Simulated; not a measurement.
## A series in volume per atom on LiIn

Results calculated with an electronic-structure code, not measured. Periodic Kohn-Sham DFT of a crystal at fixed atoms; pressure and stress are positive in compression; the energy is the free energy less that of spherical unpolarised free atoms; site moments are those in the method's own spheres, positive along +z.

Cell of the first row (space group Fd-3m, No. 227):
```
LiIn
1.0
      0.0000     3.3237     3.3237
      3.3237     0.0000     3.3237
      3.3237     3.3237     0.0000
Li In
2 2
Direct
  0.00000 0.00000 0.00000
  0.25000 0.25000 0.25000
  0.50000 0.50000 0.50000
  0.75000 0.75000 0.75000
```

Settings of every row: method all-electron LAPW; functional PBEsol; relativity scalar; k mesh 9x9x9; filling fermi-dirac; smearing width 0.03 eV; basis error target 1 meV/atom; nucleus gaussian.

Atom start moment: 0 on all atoms.

```
row  volume per atom (Å³)  energy less free atoms (eV/atom)  pressure (GPa)
  1                18.359                                 ?               ?
  2                 19.14                            -2.766           0.675
  3                19.531                           -2.7666          -0.119
  4                19.726                           -2.7663          -0.484
  5                20.312                           -2.7626          -1.461
```

Question: what energy less free atoms and pressure should row 1 give?

Worked fit of energy less free atoms. Take u = (V_r/V)^(2/3) − 1 with V_r = 19.628 Å³ an atom, which is twice the finite (Eulerian) strain; such expansions in the strain, on which the Birch-Murnaghan equation of state is built, carry the rest volume and the bulk modulus. The shown rows have u = 0.01693, 0.00331, -0.00331, -0.02258. Least squares give energy less free atoms = −2.76651 − 0.0566 × u + 5.148 × u² eV/atom; a straight line predicts inner rows, each left out in turn, worse (root mean square 0.0013 against 7.8e-05 eV/atom). All shown rows lie on it to the printed digit. The withheld row has u = 0.04557, so the fit gives −2.76651 − 0.0566 × (0.04557) + 5.148 × (0.04557)² = -2.7584 eV/atom.

The calculation gave -2.7582 eV/atom. The fit lies 0.0002 eV/atom (2.4 % of the column's range) below it; its largest miss of a shown row is 0.0000 eV/atom. This row lies beyond the range of the fit.

Worked fit of pressure. Take u = (V_r/V)^(2/3) − 1 with V_r = 19.628 Å³ an atom, which is twice the finite (Eulerian) strain; such expansions in the strain, on which the Birch-Murnaghan equation of state is built, carry the rest volume and the bulk modulus. The shown rows have u = 0.01693, 0.00331, -0.00331, -0.02258. Least squares give pressure = −0.3033 + 54.999 × u + 165.04 × u² GPa; a straight line predicts inner rows, each left out in turn, worse (root mean square 0.042 against 0.00094 GPa). All shown rows lie on it to the printed digit. The pressure vanishes at u = 0.0054, or V = 19.47 Å³ an atom, and there the bulk modulus at fixed shape and fractions is B = −V dP/dV = (2/3)(1 + u) dP/du = 38.1 GPa. The withheld row has u = 0.04557, so the fit gives −0.3033 + 54.999 × (0.04557) + 165.04 × (0.04557)² = 2.546 GPa.

The calculation gave 2.587 GPa. The fit lies 0.041 GPa (1.6 % of the value, 1 % of the column's range) below it; its largest miss of a shown row is 0.000 GPa. This row lies beyond the range of the fit.

Time and hardware: 5 timed runs behind this (inputs of 4 atoms) needed 30 to 47 s of wall time each (median 31 s), on one thread of Arm Neoverse V1. Launch command: `dft run input.yaml --threads 1 --pin off --max-ram 4096MiB --backend cpu --events-out ev --progress --plain --runs-dir out`. The hosts were shared with other jobs. The program was a development build.
